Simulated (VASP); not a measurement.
# CaH2O2 (Portlandite) (P-3m1) in VASP: notebook

One crystal, CaH2O2 (Portlandite), is run at these levels: PBEsol; tasks: single point.

Program: VASP 6.6.1. These are calculated values, not measurements. Logs are shortened: lines on timing, memory, paths and dates and some standing lists are left out, and cuts for length are marked.

**1. Starting point**

The structure is trigonal, space group P-3m1 (No. 164). The conventional cell has a = 3.557 Å, b = 3.557 Å, c = 4.867 Å, α = 90.00°, β = 90.00°, γ = 120.00°. Ca (site symmetry -3m) is surrounded by 6 O at 2.35 Å. H (site symmetry 3m) is surrounded by 1 O at 0.95 Å. Around O (site symmetry 3m) lie 1 H at 0.95 Å.

**2. Single point, PBEsol**

The input, INCAR:

```
ALGO     = Normal         # electronic algorithm
EDIFF    = 1E-6           # SCF threshold, eV
ENCUT    = 520            # plane-wave cutoff, eV
GGA      = PS             # functional
ISIF     = 2              # what is computed and relaxed
ISMEAR   = 0              # smearing method
LASPH    = T              # aspherical terms in the spheres
LCHARG   = F              # write CHGCAR
LREAL    = F              # projectors in reciprocal space
LWAVE    = F              # write WAVECAR
NBANDS   = 20             # bands
NELM     = 100            # most SCF steps
PREC     = Accurate       # precision mode
SIGMA    = 0.01           # smearing width, eV
```

The input, KPOINTS:

```
k-points
0
Gamma
  6 6 4
```

The input, POSCAR:

```
CaH2O2
1.0
    3.5568099252      0.0000000000      0.0000000000
   -1.7784049626      3.0802875790      0.0000000000
    0.0000000000      0.0000000000      4.8669527842
Ca H O
1 2 2
Direct
    0.0000000000      0.0000000000      0.0000000000
    0.3333333333      0.6666666667      0.5715000000
    0.6666666667      0.3333333333      0.4285000000
    0.3333333333      0.6666666667      0.7659000000
    0.6666666667      0.3333333333      0.2341000000
```

Potentials or basis: VASP PAW PBE potentials, release 64 (Ca_sv, H, O).

Command:

```console
> cat potpaw_PBE.64/Ca_sv/POTCAR potpaw_PBE.64/H/POTCAR potpaw_PBE.64/O/POTCAR > POTCAR
> mpirun -np 1 vasp_std > vasp.out
```

OUTCAR:

```text
EDIFF = 1E-6
   ENCUT = 520
   GGA = PS
   ISIF = 2
   ISMEAR = 0
   LASPH = T
   LREAL = F
   NELM = 100
   PREC = Accurate

 ion  position               nearest neighbor table
   1  0.000  0.000  0.000-   4 2.35   5 2.35   5 2.35   4 2.35   5 2.35   4 2.35
   2  0.333  0.667  0.572-   4 0.95
   3  0.667  0.333  0.428-   5 0.95
   4  0.333  0.667  0.766-   2 0.95   1 2.35   1 2.35   1 2.35
   5  0.667  0.333  0.234-   3 0.95   1 2.35   1 2.35   1 2.35

  LATTYP: Found a hexagonal cell.
 ALAT       =     3.5568099252
 C/A-ratio  =     1.3683477292

  Lattice vectors:

 A1 = (   3.5568099252,   0.0000000000,   0.0000000000)
 A2 = (  -1.7784049626,   3.0802875790,   0.0000000000)
 A3 = (   0.0000000000,   0.0000000000,   4.8669527842)

Analysis of symmetry for initial positions (statically):
=====================================================================
 Subroutine PRICEL returns:
 Original cell was already a primitive cell.

 Routine SETGRP: Setting up the symmetry group for a
 hexagonal supercell.

 Subroutine GETGRP returns: Found 12 space group operations
 (whereof 12 operations were pure point group operations)
 out of a pool of 24 trial point group operations.

The static configuration has the point symmetry D_3d.

Analysis of symmetry for dynamics (positions and initial velocities):
=====================================================================
 Subroutine PRICEL returns:
 Original cell was already a primitive cell.

 Routine SETGRP: Setting up the symmetry group for a
 hexagonal supercell.

 Subroutine GETGRP returns: Found 12 space group operations
 (whereof 12 operations were pure point group operations)
 out of a pool of 24 trial point group operations.

The dynamic configuration has the point symmetry D_3d.

 Subroutine INISYM returns: Found 12 space group operations
 (whereof 12 operations are pure point group operations),
 and found     1 'primitive' translations

----------------------------------------------------------------------------------------

                                     Primitive cell

  volume of cell :      53.3223

  direct lattice vectors                    reciprocal lattice vectors
     3.556809925  0.000000000  0.000000000     0.281150812  0.162322506  0.000000000
    -1.778404963  3.080287579  0.000000000     0.000000000  0.324645013  0.000000000
     0.000000000  0.000000000  4.866952784     0.000000000  0.000000000  0.205467372

  length of vectors
     3.556809925  3.556809776  4.866952784     0.324644999  0.324645013  0.205467372

  position of ions in fractional coordinates (direct lattice)
     0.000000000  0.000000000  0.000000000
     0.333333333  0.666666667  0.571500000
     0.666666667  0.333333333  0.428500000
     0.333333333  0.666666667  0.765900000
     0.666666667  0.333333333  0.234100000

  ion indices of the primitive-cell ions
   primitive index   ion index
                 1           1
                 2           2
                 3           3
                 4           4
                 5           5

----------------------------------------------------------------------------------------

 KPOINTS: k-points

Automatic generation of k-mesh.
 Grid dimensions read from file:
 generate k-points for:    6    6    4

 Generating k-lattice:

  Cartesian coordinates                     Fractional coordinates (reciprocal lattice)
     0.046858469  0.027053751  0.000000000     0.166666667  0.000000000  0.000000000
     0.000000000  0.054107502  0.000000000     0.000000000  0.166666667  0.000000000
     0.000000000  0.000000000  0.051366843     0.000000000  0.000000000  0.250000000

  Length of vectors
     0.054107500  0.054107502  0.051366843

  Shift w.r.t. Gamma in fractional coordinates (k-lattice)
     0.000000000  0.000000000  0.000000000

 Subroutine IBZKPT returns following result:
 ===========================================

 Found     24 irreducible k-points:

 Following reciprocal coordinates:
            Coordinates               Weight
  0.000000  0.000000  0.000000      1.000000
  0.166667  0.000000  0.000000      6.000000
  0.333333  0.000000  0.000000      6.000000
  0.500000  0.000000  0.000000      3.000000
  0.166667  0.166667  0.000000      6.000000
  0.333333  0.166667  0.000000     12.000000
[... 16 lines left out ...]
  0.333333  0.166667  0.500000     12.000000
  0.333333  0.333333  0.500000      2.000000
   k-points           NKPTS =     24   k-points in BZ     NKDIM =     24   number of bands    NBANDS=     20
   number of dos      NEDOS =    301   number of ions     NIONS =      5
   total plane-waves  NPLWV =  28224
   dimension x,y,z NGX =    28 NGY =   28 NGZ =   36
   dimension x,y,z NGXF=    56 NGYF=   56 NGZF=   72
   ions per type =               1   2   2
   NGX,Y,Z   is equivalent  to a cutoff of  13.09, 13.09, 12.30 a.u.
   NGXF,Y,Z  is equivalent  to a cutoff of  26.17, 26.17, 24.59 a.u.
 SYSTEM =  unknown system
   PREC   = accura    normal or accurate (medium, high low for compatibility)
   ISTART =      0    job   : 0-new  1-cont  2-samecut
   ICHARG =      2    charge: 1-file 2-atom 10-const
   ISPIN  =      1    spin polarized calculation?
   LNONCOLLINEAR =      F non collinear calculations
   LSORBIT =      F    spin-orbit coupling
   LASPH  =      T    aspherical Exc in radial PAW
   ENCUT  =  520.0 eV  38.22 Ry    6.18 a.u.   6.61  6.61  9.05*2*pi/ulx,y,z
   NELM   =    100;   NELMIN=  2; NELMDL= -5     # of ELM steps
   EDIFF  = 0.1E-05   stopping-criterion for ELM
   LREAL  =      F    real-space projection
   EDIFFG = 0.1E-04   stopping-criterion for IOM
   NSW    =      0    number of steps for IOM
   IBRION =     -1    ionic relax: 0-MD 1-quasi-New 2-CG
   NFREE  =      0    steps in history (QN), initial steepest desc. (CG)
   ISIF   =      2    stress and relaxation
   ISYM   =      2    0-nonsym 1-usesym 2-fastsym
   POTIM  = 0.5000    time-step for ionic-motion
   TEBEG  =    0.0;   TEEND  =   0.0 temperature during run
   PSTRESS=    0.0 pullay stress
   NELECT =      24.0000    total number of electrons
   NUPDOWN=      -1.0000    fix difference up-down
   EMIN   =  10.00;   EMAX   =-10.00  energy-range for DOS
   EFERMI =   0.00;   METHOD = LEGACY
   ISMEAR =     0;   SIGMA  =   0.01  broadening in eV -4-tet -1-fermi 0-gaus
   EFERMI_NEDOS =   21; number of points for ismear=-14 and -15
   IALGO  =     38    algorithm
   IMIX   =      4    mixing-type and parameters
     AMIX     =   0.40;   BMIX     =  1.00
     AMIX_MAG =   1.60;   BMIX_MAG =  1.00
  volume/ion in A,a.u.               =      10.66        71.97
  Fermi-wavevector in a.u.,A,eV,Ry     =   1.254610  2.370870 21.416214  1.574047
  Thomas-Fermi vector in A             =   2.388407
   LORBIT       =      0    0 simple, 1 ext, 2 COOP (PROOUT), +10 PAW based schemes
   GGA     = PS    functional components
   LHFCALC =     F    Hartree Fock is set to
   AEXX    =    0.0000 exact exchange contribution
   IVDW    =     0    specifies the selected vdW correction
   LEPSILON=     F    determine dielectric tensor
   LRPA    =     F    only Hartree local field effects (RPA)
 non-spin polarized calculation
 Gauss-broadening in eV      SIGMA  =   0.01
  energy-cutoff  :      520.00
  volume of cell :       53.32
 maximum number of plane-waves:      1471
 NGX is ok and might be reduce to    28
   NGX = 13   NGY = 13   NGZ = 19

 number of electron      23.9999995 magnetization

 Free energy of the ion-electron system (eV)
  ---------------------------------------------------
  ext. energy  EPLUGINS =         0.00000000
  ---------------------------------------------------
  free energy    TOTEN  =       -28.69623547 eV

  energy without entropy =      -28.69623547  energy(sigma->0) =      -28.69623547

 E-fermi :  -0.1836     XC(G=0):  -9.3432

 val. band max:       -0.3232450214   @ k =   0.0000   0.0000   0.0000
 cond. band min:       3.8520319826   @ k =   0.0000   0.0000   0.0000
 fundamental gap:      4.1752770039
 Fermi energy:        -0.1836158442

 k-point     1 :       0.0000    0.0000    0.0000
  band No.  band energies     occupation
      1     -37.0666      2.00000
      2     -18.8248      2.00000
      3     -18.0515      2.00000
      4     -18.0515      2.00000
      5     -17.7857      2.00000
      6     -16.4546      2.00000
[... 12 lines left out ...]
     19       9.5544      0.00000
     20      12.7021      0.00000

 k-point     2 :       0.1667    0.0000    0.0000
  band No.  band energies     occupation
      1     -37.0551      2.00000
      2     -18.7362      2.00000
      3     -18.5215      2.00000
      4     -18.0747      2.00000
      5     -17.3125      2.00000
      6     -16.5905      2.00000
[... 12 lines left out ...]
     19      10.1502      0.00000
     20      12.8259      0.00000

 k-point     3 :       0.3333    0.0000    0.0000
  band No.  band energies     occupation
      1     -37.0319      2.00000
      2     -18.9971      2.00000
      3     -18.4356      2.00000
      4     -18.1206      2.00000
      5     -17.1209      2.00000
      6     -16.6867      2.00000
[... 12 lines left out ...]
     19      10.7829      0.00000
     20      12.5138      0.00000

 k-point     4 :       0.5000    0.0000    0.0000
  band No.  band energies     occupation
      1     -37.0203      2.00000
      2     -19.1597      2.00000
      3     -18.2369      2.00000
      4     -18.1433      2.00000
      5     -17.3166      2.00000
      6     -16.5628      2.00000
[... 429 lines left out ...]
 k-point    23 :       0.3333    0.1667    0.5000
  band No.  band energies     occupation
      1     -37.0200      2.00000
      2     -18.9850      2.00000
      3     -18.4688      2.00000
      4     -18.2257      2.00000
      5     -17.1616      2.00000
      6     -16.5859      2.00000
[... 12 lines left out ...]
     19      10.3595      0.00000
     20      10.7442      0.00000

 k-point    24 :       0.3333    0.3333    0.5000
  band No.  band energies     occupation
      1     -37.0142      2.00000
      2     -18.7838      2.00000
      3     -18.7838      2.00000
      4     -18.2245      2.00000
      5     -16.8370      2.00000
      6     -16.8370      2.00000
[... 12 lines left out ...]
     19      10.0496      0.00000
     20      10.0496      0.00000

------------------------ aborting loop because EDIFF is reached ----------------------------------------

  FORCE on cell =-STRESS in cart. coord.  units (eV):
  Direction    XX          YY          ZZ          XY          YZ          ZX
  --------------------------------------------------------------------------------------
  -------------------------------------------------------------------------------------
  Total        0.1224111      0.1224111      3.0478655      0.0000000      0.0000000      0.0000000
  in kB        3.6780890      3.6780886     91.5793024      0.0000000      0.0000000      0.0000000
  external PRESSURE =      32.9784933 kB  Pullay stress =       0.0000000 kB

 VOLUME and BASIS-vectors are now :
 -----------------------------------------------------------------------------
  energy-cutoff  :      520.00
  volume of cell :       53.32
      direct lattice vectors                 reciprocal lattice vectors
     3.556809925  0.000000000  0.000000000     0.281150812  0.162322506  0.000000000
    -1.778404963  3.080287579  0.000000000     0.000000000  0.324645013  0.000000000
     0.000000000  0.000000000  4.866952784     0.000000000  0.000000000  0.205467372

 POSITION                                       TOTAL-FORCE (eV/Angst)
 -----------------------------------------------------------------------------------
      0.00000      0.00000      0.00000         0.000000     -0.000000     -0.000000
     -0.00000      2.05353      2.78146         0.000000     -0.000000     -1.665103
      1.77840      1.02676      2.08549         0.000000     -0.000000      1.665103
     -0.00000      2.05353      3.72760        -0.000000     -0.000000      1.546716
      1.77840      1.02676      1.13935         0.000000      0.000000     -1.546716
 -----------------------------------------------------------------------------------
    total drift:                                0.000000     -0.000000      0.000000

  FREE ENERGIE OF THE ION-ELECTRON SYSTEM (eV)
  ---------------------------------------------------
  free  energy   TOTEN  =       -28.6962354727 eV

  energy  without entropy=      -28.6962354727  energy(sigma->0) =      -28.69623547
```

Run time: 24 s. Hardware: 1 thread of Intel Xeon Platinum 8259CL at 2.50GHz (Skylake/Cascade Lake), shared host; peak memory 0.18 GiB.

What came out:

```
Free energy            : -28.6962 eV
Pressure               : 3.3 GPa
Largest force          : 1.665 eV/Å
Band gap on the k mesh : 4.18 eV, direct
```

Forces on the atoms (eV/Å):
```
Ca   0.000  0.000  0.000
H    0.000  0.000 -1.665
H    0.000  0.000  1.665
O    0.000  0.000  1.547
O    0.000  0.000 -1.547
```

Levels at points of the mesh, in eV from the valence-band top:
```tsv
k point	band 8	band 9	band 10	band 11	band 12	band 13	band 14	band 15	band 16	band 17
(0.00, 0.00, 0.00)	-3.45	-1.18	-1.18	0.00	0.00	4.18	7.63	8.04	8.04	8.42
(0.50, 0.00, 0.00)	-4.38	-2.03	-0.88	-0.70	-0.66	6.00	7.38	7.80	9.28	9.71
(0.00, 0.00, 0.50)	-4.46	-1.02	-1.02	-0.21	-0.21	5.68	7.24	7.87	7.87	8.55
(0.50, 0.00, 0.50)	-4.30	-1.37	-1.04	-0.99	-0.32	6.83	7.78	8.46	8.92	9.23
```

Caveat: the PAW data sets were made with another functional, which shifts forces and pressure a little.

**3. Single point, PBEsol**

This run uses another cell than the first one, of 11.25 Å³/atom, 1.055 times its volume.

The input, INCAR:

```
PREC = Accurate ; ENCUT = 520
EDIFF = 1E-6 ; ISMEAR = 0
SIGMA = 0.01 ; LREAL = F
LASPH = T ; NELM = 100
ALGO = Normal ; ISIF = 2
LWAVE = F ; LCHARG = F
GGA = PS ; NBANDS = 20
```

The input, KPOINTS:

```
regular mesh
0
Gamma
  6 6 4
```

Edit POSCAR of step 2 so:

```diff
@@ -2,5 +2,5 @@
 1.0
-    3.5568099252      0.0000000000      0.0000000000
-   -1.7784049626      3.0802875790      0.0000000000
-    0.0000000000      0.0000000000      4.8669527842
+    3.6206227748      0.0000000000      0.0000000000
+   -1.8103113874      3.1355511248      0.0000000000
+    0.0000000000      0.0000000000      4.9542709521
 Ca H O
```

Potentials or basis: VASP PAW PBE potentials, release 64 (Ca_sv, H, O).

Command:

```console
> cat potpaw_PBE.64/Ca_sv/POTCAR potpaw_PBE.64/H/POTCAR potpaw_PBE.64/O/POTCAR > POTCAR
> mpirun -np 1 vasp_std > vasp.out
```

Run time: 27 s. Hardware: 1 thread of Intel Xeon Platinum 8259CL at 2.50GHz (Skylake/Cascade Lake), shared host; peak memory 0.19 GiB.

It converged, with:

| Property | Result |
| --- | --- |
| Free energy | -28.7138 eV |
| Pressure | -1.7 GPa |
| Largest force | 0.897 eV/Å |
| Band gap on the k mesh | 3.98 eV, direct |

Forces in eV/Å, atoms in the order of the input:
```
Ca   0.000  0.000  0.000
H    0.000  0.000 -0.708
H    0.000  0.000  0.708
O    0.000  0.000  0.897
O    0.000  0.000 -0.897
```

Stress tensor (GPa, compression positive):
```
-3.09  0.00  0.00
 0.00 -3.09  0.00
 0.00  0.00  1.12
```

Levels at points of the mesh, in eV from the valence-band top:
```
           k point  band 8  band 9  band 10  band 11  band 12  band 13  band 14  band 15  band 16  band 17
(0.00, 0.00, 0.00)   -3.41   -1.08    -1.08     0.00     0.00     3.98     7.40     7.82     7.82     8.24
(0.50, 0.00, 0.00)   -4.26   -1.90    -0.85    -0.67    -0.60     5.93     7.17     7.51     8.96     9.29
(0.00, 0.00, 0.50)   -4.38   -0.93    -0.93    -0.19    -0.19     5.48     7.07     7.67     7.67     8.11
(0.50, 0.00, 0.50)   -4.23   -1.30    -0.95    -0.95    -0.32     6.67     7.49     8.24     8.60     8.92
```

Caveat: the PAW data sets were made with another functional, which shifts forces and pressure a little.
